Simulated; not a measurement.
## PaO2: eigenvalues along the path

```xyz
3
Lattice="0.0000 2.7525 2.7525 2.7525 0.0000 2.7525 2.7525 2.7525 0.0000" Properties=species:S:1:pos:R:3 pbc="T T T"
Pa    0.0000    0.0000    0.0000
O     1.3762    1.3762    1.3762
O     4.1288    4.1288    4.1288
```

Atoms are numbered in the order listed.

The cell comes from COD entry 9009026, which wasn't checked; take it as a given geometry.

Where the f shell is localised, expect the real compound to differ from this run without U.

Spin–orbit coupling is left out, though it moves levels of the heavy atoms by tenths of an eV or more.

The calculation used DFT, PBE, all-electron LAPW, scalar-relativistic.

Sampling and basis: a Γ-centred 8×8×8 k mesh, Fermi–Dirac smearing of 0.02 eV, basis error target 0.5 meV/atom, no spin polarisation.

Path points, in fractions of the reciprocal vectors: Γ (0.000, 0.000, 0.000), X (0.500, 0.000, 0.500), U (0.625, 0.250, 0.625), K (0.375, 0.375, 0.750), L (0.500, 0.500, 0.500), W (0.500, 0.250, 0.750). Levels in eV from the Fermi level; bands 20 to 38, counted from the lowest band of the run. The gap is zero.

```
# k(1/Å) point b20 b21 b22 b23 b24 b25 b26 b27 b28 b29 b30 b31 b32 b33 b34 b35 b36 b37 b38
0.000 Γ -20.61 -19.46 -18.96 -18.96 -18.96 -7.85 -7.85 -7.85 -4.71 -4.71 -4.71 0.81 0.81 0.81 1.30 1.53 1.53 1.53 1.77
0.143 - -20.83 -19.49 -18.99 -18.99 -18.71 -7.79 -7.79 -7.75 -4.89 -4.67 -4.67 0.74 0.81 0.81 1.30 1.41 1.49 1.49 1.98
0.285 - -21.27 -19.57 -19.06 -19.06 -18.17 -7.59 -7.59 -7.46 -5.37 -4.57 -4.57 0.59 0.81 0.81 1.23 1.32 1.40 1.40 2.51
0.428 - -21.73 -19.68 -19.16 -19.16 -17.56 -7.29 -7.29 -7.00 -6.01 -4.44 -4.44 0.41 0.79 0.79 1.08 1.28 1.28 1.35 2.61
0.571 - -22.15 -19.81 -19.28 -19.28 -16.96 -6.90 -6.90 -6.67 -6.44 -4.32 -4.32 0.25 0.71 0.71 0.96 1.19 1.19 1.42 2.40
0.713 - -22.50 -19.93 -19.39 -19.39 -16.41 -7.28 -6.45 -6.45 -5.84 -4.27 -4.27 0.12 0.57 0.57 0.89 1.17 1.17 1.52 2.06
0.856 - -22.75 -20.03 -19.49 -19.49 -15.97 -7.77 -5.95 -5.95 -5.30 -4.36 -4.36 0.03 0.44 0.44 0.84 1.19 1.19 1.68 1.71
0.999 - -22.91 -20.10 -19.55 -19.55 -15.69 -8.08 -5.46 -5.46 -4.90 -4.59 -4.59 -0.03 0.35 0.35 0.81 1.22 1.22 1.46 1.87
1.141 X -22.96 -20.12 -19.57 -19.57 -15.58 -8.19 -5.12 -5.12 -4.85 -4.85 -4.76 -0.05 0.32 0.32 0.80 1.23 1.23 1.37 1.97
1.192 - -22.95 -20.21 -19.57 -19.48 -15.60 -8.18 -5.13 -5.12 -4.86 -4.84 -4.76 -0.04 0.31 0.32 0.80 1.18 1.22 1.43 1.97
1.242 - -22.93 -20.40 -19.56 -19.28 -15.63 -8.14 -5.16 -5.13 -4.89 -4.82 -4.75 -0.02 0.27 0.33 0.80 1.12 1.22 1.55 1.96
1.293 - -22.90 -20.61 -19.56 -19.06 -15.69 -8.09 -5.22 -5.14 -4.95 -4.81 -4.73 0.02 0.21 0.34 0.79 1.06 1.21 1.70 1.96
1.343 - -22.86 -20.82 -19.54 -18.83 -15.78 -8.01 -5.30 -5.15 -5.02 -4.81 -4.67 0.06 0.14 0.35 0.78 1.01 1.20 1.84 1.95
1.394 - -22.80 -21.02 -19.53 -18.61 -15.88 -7.91 -5.39 -5.17 -5.12 -4.82 -4.60 0.07 0.12 0.36 0.77 0.96 1.19 1.94 1.99
1.444 - -22.73 -21.21 -19.51 -18.39 -16.00 -7.80 -5.49 -5.22 -5.19 -4.84 -4.52 0.00 0.18 0.38 0.76 0.92 1.18 1.92 2.13
1.494 - -22.64 -21.39 -19.48 -18.19 -16.14 -7.66 -5.60 -5.34 -5.21 -4.86 -4.43 -0.06 0.24 0.39 0.74 0.87 1.16 1.91 2.26
1.545 U -22.55 -21.56 -19.46 -18.00 -16.29 -7.52 -5.72 -5.47 -5.23 -4.90 -4.34 -0.12 0.31 0.41 0.73 0.83 1.15 1.89 2.38
1.632 - -22.48 -21.65 -19.46 -17.85 -16.40 -7.42 -5.83 -5.55 -5.20 -4.92 -4.32 -0.14 0.34 0.43 0.72 0.82 1.13 1.88 2.46
1.720 - -22.39 -21.77 -19.48 -17.64 -16.56 -7.30 -6.00 -5.59 -5.13 -4.93 -4.33 -0.16 0.38 0.46 0.71 0.82 1.08 1.86 2.61
1.807 - -22.28 -21.90 -19.51 -17.39 -16.77 -7.18 -6.17 -5.61 -5.11 -4.91 -4.35 -0.17 0.40 0.48 0.71 0.85 1.02 1.85 2.75
1.894 - -22.22 -21.97 -19.52 -17.22 -16.92 -7.12 -6.24 -5.61 -5.10 -4.89 -4.36 -0.18 0.40 0.49 0.71 0.87 0.99 1.85 2.82
1.982 - -22.28 -21.90 -19.51 -17.39 -16.77 -7.18 -6.17 -5.61 -5.11 -4.91 -4.35 -0.17 0.40 0.48 0.71 0.85 1.02 1.85 2.75
2.069 - -22.39 -21.77 -19.48 -17.64 -16.56 -7.30 -6.00 -5.59 -5.13 -4.93 -4.33 -0.16 0.38 0.46 0.71 0.82 1.08 1.86 2.61
2.156 - -22.48 -21.65 -19.46 -17.85 -16.40 -7.42 -5.83 -5.55 -5.20 -4.92 -4.32 -0.14 0.34 0.43 0.72 0.82 1.13 1.88 2.46
2.244 K -22.55 -21.56 -19.46 -18.00 -16.29 -7.52 -5.72 -5.47 -5.23 -4.90 -4.34 -0.12 0.31 0.41 0.73 0.83 1.15 1.89 2.38
2.395 - -22.19 -21.95 -19.37 -17.53 -16.79 -7.04 -6.07 -5.90 -5.30 -5.06 -4.11 -0.20 0.48 0.50 0.70 0.71 1.12 1.81 2.60
2.546 - -22.17 -21.75 -19.27 -17.32 -17.26 -6.58 -6.37 -6.34 -5.33 -5.33 -3.99 -0.13 0.54 0.63 0.65 0.73 1.11 1.71 2.71
2.698 - -22.20 -21.24 -19.18 -17.83 -17.20 -6.76 -6.69 -6.15 -5.73 -5.30 -4.03 0.08 0.59 0.65 0.74 0.82 1.13 1.60 2.76
2.849 - -22.05 -20.69 -19.10 -18.28 -17.37 -7.14 -6.98 -6.24 -5.81 -5.20 -4.17 0.29 0.63 0.79 0.81 0.98 1.18 1.50 2.80
3.000 - -21.74 -20.17 -19.04 -18.65 -17.72 -7.44 -7.29 -6.80 -5.46 -5.06 -4.37 0.45 0.68 0.81 1.06 1.16 1.25 1.43 2.78
3.152 - -21.31 -19.74 -18.99 -18.89 -18.21 -7.67 -7.58 -7.33 -5.11 -4.89 -4.54 0.61 0.74 0.81 1.27 1.29 1.34 1.42 2.58
3.303 - -20.85 -19.51 -18.97 -18.97 -18.70 -7.80 -7.78 -7.71 -4.82 -4.76 -4.66 0.75 0.79 0.81 1.30 1.43 1.46 1.49 2.01
3.454 Γ -20.61 -19.46 -18.96 -18.96 -18.96 -7.85 -7.85 -7.85 -4.71 -4.71 -4.71 0.81 0.81 0.81 1.30 1.53 1.53 1.53 1.77
3.578 - -20.78 -19.49 -18.97 -18.97 -18.78 -7.81 -7.81 -7.75 -4.76 -4.72 -4.72 0.78 0.78 0.81 1.30 1.46 1.49 1.49 1.94
3.702 - -21.14 -19.58 -19.00 -19.00 -18.36 -7.71 -7.71 -7.47 -4.91 -4.76 -4.76 0.71 0.71 0.81 1.26 1.36 1.42 1.42 2.35
3.825 - -21.54 -19.72 -19.04 -19.04 -17.88 -7.56 -7.56 -7.05 -5.09 -4.80 -4.80 0.62 0.62 0.82 1.04 1.37 1.38 1.38 2.80
3.949 - -21.91 -19.88 -19.09 -19.09 -17.39 -7.39 -7.39 -6.57 -5.25 -4.84 -4.84 0.54 0.54 0.72 0.82 1.37 1.37 1.43 2.96
4.072 - -22.22 -20.03 -19.13 -19.13 -16.96 -7.22 -7.22 -6.11 -5.35 -4.85 -4.85 0.36 0.48 0.48 0.83 1.38 1.38 1.50 3.05
4.196 - -22.45 -20.15 -19.17 -19.17 -16.62 -7.10 -7.10 -5.76 -5.38 -4.85 -4.85 0.04 0.45 0.45 0.83 1.40 1.40 1.59 3.08
4.319 - -22.60 -20.22 -19.20 -19.20 -16.40 -7.02 -7.02 -5.60 -5.31 -4.83 -4.83 -0.18 0.43 0.43 0.84 1.41 1.41 1.67 3.08
4.443 L -22.65 -20.25 -19.21 -19.21 -16.33 -6.99 -6.99 -5.56 -5.27 -4.82 -4.82 -0.26 0.42 0.42 0.84 1.42 1.42 1.70 3.07
4.544 - -22.63 -20.43 -19.22 -19.01 -16.36 -6.95 -6.95 -5.70 -5.26 -4.83 -4.70 -0.26 0.42 0.43 0.83 1.37 1.38 1.70 3.04
4.645 - -22.58 -20.79 -19.24 -18.62 -16.44 -6.83 -6.83 -5.99 -5.25 -4.85 -4.50 -0.25 0.41 0.45 0.81 1.26 1.29 1.71 2.98
4.746 - -22.51 -21.16 -19.29 -18.20 -16.57 -6.66 -6.64 -6.28 -5.22 -4.88 -4.34 -0.24 0.41 0.49 0.76 1.15 1.16 1.73 2.91
4.846 - -22.42 -21.49 -19.36 -17.81 -16.70 -6.68 -6.48 -6.27 -5.19 -4.90 -4.25 -0.22 0.40 0.55 0.68 1.04 1.07 1.76 2.86
4.947 - -22.32 -21.76 -19.44 -17.47 -16.83 -6.92 -6.33 -5.97 -5.15 -4.90 -4.25 -0.20 0.40 0.58 0.62 0.94 1.02 1.80 2.83
5.048 - -22.22 -21.97 -19.52 -17.22 -16.92 -7.12 -6.24 -5.61 -5.10 -4.89 -4.36 -0.18 0.40 0.49 0.71 0.87 0.99 1.85 2.82
5.149 - -22.16 -22.09 -19.58 -17.06 -16.98 -7.25 -6.19 -5.27 -5.06 -4.88 -4.56 -0.16 0.41 0.43 0.78 0.83 0.96 1.89 2.83
5.250 W -22.13 -22.13 -19.60 -17.00 -17.00 -7.29 -6.17 -5.05 -5.05 -4.88 -4.72 -0.16 0.41 0.41 0.82 0.82 0.94 1.90 2.84
5.321 - -22.32 -21.92 -19.60 -17.33 -16.70 -7.36 -6.11 -5.07 -5.02 -4.88 -4.72 -0.15 0.38 0.41 0.77 0.89 0.94 1.90 2.77
5.393 - -22.49 -21.68 -19.59 -17.67 -16.42 -7.50 -5.94 -5.08 -4.99 -4.88 -4.73 -0.11 0.32 0.40 0.75 0.95 0.96 1.91 2.60
5.464 - -22.63 -21.43 -19.59 -18.02 -16.18 -7.68 -5.74 -5.10 -4.96 -4.87 -4.73 -0.05 0.24 0.38 0.75 0.97 1.04 1.92 2.38
5.535 - -22.75 -21.15 -19.59 -18.38 -15.97 -7.85 -5.54 -5.10 -4.93 -4.87 -4.74 0.03 0.16 0.36 0.76 1.00 1.10 1.93 2.14
5.607 - -22.84 -20.87 -19.58 -18.73 -15.81 -7.99 -5.36 -5.11 -4.90 -4.86 -4.75 0.07 0.12 0.35 0.78 1.03 1.15 1.91 1.95
5.678 - -22.91 -20.57 -19.58 -19.08 -15.68 -8.10 -5.23 -5.11 -4.87 -4.85 -4.75 0.01 0.22 0.33 0.79 1.08 1.19 1.68 1.96
5.749 - -22.95 -20.28 -19.57 -19.40 -15.61 -8.17 -5.15 -5.12 -4.85 -4.85 -4.76 -0.03 0.29 0.32 0.80 1.16 1.22 1.48 1.96
5.821 X -22.96 -20.12 -19.57 -19.57 -15.58 -8.19 -5.12 -5.12 -4.85 -4.85 -4.76 -0.05 0.32 0.32 0.80 1.23 1.23 1.37 1.97
```

Timing: the run behind this (3 atoms in its input) took 16 s of wall time on one thread (processor not recorded). The program was a development build.
